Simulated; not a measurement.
Runs of the program on Ir. It takes space group P6_3/mmc (No. 194, hexagonal). Conventional cell: a = 2.751 Å, b = 2.751 Å, c = 4.462 Å, α = 90.00°, β = 90.00°, γ = 120.00°. Ir (site symmetry -6m2) has 12 Ir at 2.74 to 2.75 Å as nearest neighbours. This isn't the form of Ir at room conditions, which is fcc.

```csv
task,level,cutoff (eV),pressure (GPa),V0 of scaled cells (Å³/atom),B0 (GPa)
equation of state,LDA,-,-,13.91,(b)
band structure,LDA,277,-17.8,-,-
equation of state,r2SCAN,-,-,(a),373
band structure,PBEsol,277,-12.4,-,-
band structure,r2SCAN,277,-8.5,-,-
```

Alike in all rows: potentials or basis all-electron LAPW, scalar-relativistic; no spin polarisation; cell as given; k mesh 11 × 11 × 6; smearing fermi-dirac 0.05 eV; basis error allowed 0.001 eV/atom.

Estimate the missing entries.

(a) 14.28; (b) 401.

Caveats: the cell was scaled at fixed shape and fractional positions, which overstates the stiffness of a crystal with free parameters, most of all of layers and chains (some runs).

Cost: 5 timed runs behind this (inputs of 2 atoms) took 60 s to 4.6 min of wall time each (median 73 s), on one thread of Arm Neoverse N1 or Intel Xeon at 2.7 GHz. The hosts were shared with other jobs. The program was a development build.
